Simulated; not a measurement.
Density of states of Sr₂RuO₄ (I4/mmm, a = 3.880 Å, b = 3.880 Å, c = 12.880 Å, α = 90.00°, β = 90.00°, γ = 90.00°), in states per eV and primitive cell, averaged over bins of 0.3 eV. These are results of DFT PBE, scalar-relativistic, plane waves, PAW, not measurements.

Settings: cutoff 420 eV, Γ-centred mesh 14×14×14 on the computed 7-atom cell, Gaussian smearing of 0.10 eV; collinear spin from starting moments 0 0 0.2 0 0 0 0 μB.

The cell is relaxed at this level. The states (both spins) are summed by tetrahedra on a 21×21×21 mesh at the self-consistent density. Energies are bin centres; the table starts no lower than −8 eV and ends at 6 eV, or lower where the solved bands end.

It is a metal at this level.

| E − E_F (eV) | total | O 2p down | O 2p up | Ru 4d down | Ru 4d up | Sr 5s down | Sr 5s up |
| --- | --- | --- | --- | --- | --- | --- | --- |
| -7.90 | 1.62 | 0.51 | 0.46 | 0.30 | 0.26 | 0.00 | 0.00 |
| -7.60 | 1.16 | 0.37 | 0.36 | 0.17 | 0.17 | 0.00 | 0.00 |
| -7.30 | 1.01 | 0.32 | 0.34 | 0.13 | 0.15 | 0.00 | 0.00 |
| -7.00 | 1.56 | 0.46 | 0.53 | 0.21 | 0.25 | 0.01 | 0.01 |
| -6.70 | 1.59 | 0.51 | 0.51 | 0.23 | 0.23 | 0.01 | 0.01 |
| -6.40 | 1.78 | 0.55 | 0.61 | 0.23 | 0.28 | 0.01 | 0.01 |
| -6.10 | 3.70 | 1.05 | 1.24 | 0.53 | 0.66 | 0.05 | 0.05 |
| -5.80 | 5.53 | 1.74 | 1.72 | 0.89 | 0.90 | 0.04 | 0.03 |
| -5.50 | 3.88 | 1.39 | 1.25 | 0.57 | 0.48 | 0.02 | 0.02 |
| -5.20 | 3.13 | 1.20 | 1.06 | 0.36 | 0.34 | 0.02 | 0.02 |
| -4.90 | 3.64 | 1.22 | 1.21 | 0.45 | 0.46 | 0.03 | 0.03 |
| -4.60 | 7.45 | 2.65 | 2.70 | 0.71 | 0.69 | 0.03 | 0.03 |
| -4.30 | 1.68 | 0.77 | 0.59 | 0.13 | 0.11 | 0.00 | 0.00 |
| -4.00 | 1.87 | 0.63 | 0.85 | 0.11 | 0.16 | 0.01 | 0.02 |
| -3.70 | 3.47 | 1.19 | 1.37 | 0.33 | 0.40 | 0.02 | 0.01 |
| -3.40 | 4.56 | 1.96 | 1.71 | 0.36 | 0.27 | 0.03 | 0.03 |
| -3.10 | 4.34 | 1.92 | 1.85 | 0.09 | 0.09 | 0.08 | 0.08 |
| -2.80 | 5.90 | 2.65 | 2.61 | 0.07 | 0.08 | 0.09 | 0.09 |
| -2.50 | 9.71 | 4.44 | 4.52 | 0.08 | 0.11 | 0.04 | 0.04 |
| -2.20 | 9.50 | 4.48 | 4.36 | 0.10 | 0.12 | 0.06 | 0.06 |
| -1.90 | 1.89 | 0.88 | 0.78 | 0.08 | 0.09 | 0.01 | 0.01 |
| -1.60 | 0.30 | 0.04 | 0.06 | 0.09 | 0.10 | 0.00 | 0.00 |
| -1.30 | 0.37 | 0.06 | 0.07 | 0.11 | 0.13 | 0.00 | 0.00 |
| -1.00 | 1.71 | 0.20 | 0.56 | 0.27 | 0.62 | 0.00 | 0.00 |
| -0.70 | 4.81 | 1.05 | 1.02 | 1.30 | 1.23 | 0.02 | 0.03 |
| -0.40 | 2.92 | 0.53 | 0.54 | 0.85 | 0.84 | 0.02 | 0.02 |
| -0.10 | 3.25 | 0.49 | 0.69 | 0.83 | 1.08 | 0.02 | 0.03 |
| 0.20 | 4.04 | 0.73 | 0.71 | 1.22 | 1.17 | 0.04 | 0.04 |
| 0.50 | 2.05 | 0.52 | 0.17 | 0.90 | 0.33 | 0.03 | 0.01 |
| 0.80 | 0.46 | 0.09 | 0.01 | 0.21 | 0.08 | 0.01 | 0.00 |
| 1.10 | 0.54 | 0.03 | 0.06 | 0.13 | 0.23 | 0.00 | 0.00 |
| 1.40 | 1.18 | 0.11 | 0.11 | 0.40 | 0.36 | 0.00 | 0.00 |
| 1.70 | 0.91 | 0.10 | 0.11 | 0.28 | 0.26 | 0.01 | 0.01 |
| 2.00 | 1.04 | 0.14 | 0.15 | 0.29 | 0.29 | 0.01 | 0.01 |
| 2.30 | 1.06 | 0.16 | 0.17 | 0.29 | 0.29 | 0.01 | 0.01 |
| 2.60 | 1.19 | 0.19 | 0.20 | 0.31 | 0.31 | 0.01 | 0.01 |
| 2.90 | 1.47 | 0.24 | 0.25 | 0.35 | 0.36 | 0.02 | 0.02 |
| 3.20 | 1.40 | 0.23 | 0.19 | 0.32 | 0.25 | 0.02 | 0.02 |
| 3.50 | 1.08 | 0.10 | 0.11 | 0.14 | 0.15 | 0.05 | 0.05 |
| 3.80 | 1.62 | 0.16 | 0.19 | 0.19 | 0.23 | 0.09 | 0.10 |
| 4.10 | 2.29 | 0.22 | 0.20 | 0.26 | 0.22 | 0.13 | 0.13 |
| 4.40 | 2.80 | 0.18 | 0.17 | 0.16 | 0.14 | 0.18 | 0.18 |
| 4.70 | 4.50 | 0.23 | 0.23 | 0.11 | 0.09 | 0.41 | 0.43 |
| 5.00 | 4.40 | 0.27 | 0.27 | 0.10 | 0.11 | 0.51 | 0.51 |
| 5.30 | 1.83 | 0.11 | 0.10 | 0.08 | 0.08 | 0.10 | 0.09 |
| 5.60 | 2.39 | 0.08 | 0.09 | 0.08 | 0.08 | 0.03 | 0.03 |

The columns after the total are the main Löwdin projections on the occupied valence shells of the potentials; 6 others are left out. The rest of the total lies in those, in shells that are empty in the free atom, which aren't projected, and between the atoms.

Only this magnetic start was tried.

Time and hardware: 4 timed runs behind this took 2.9 s to 5 min of wall time each, on 1 to 4 threads of Arm Neoverse V1 (where recorded). Launch command of the longest: `dft run input.yaml --threads 2 --pin off --max-ram 5120MiB --backend cpu --events-out ev --progress --plain --runs-dir out`. Some hosts were shared, and the program was a development build.
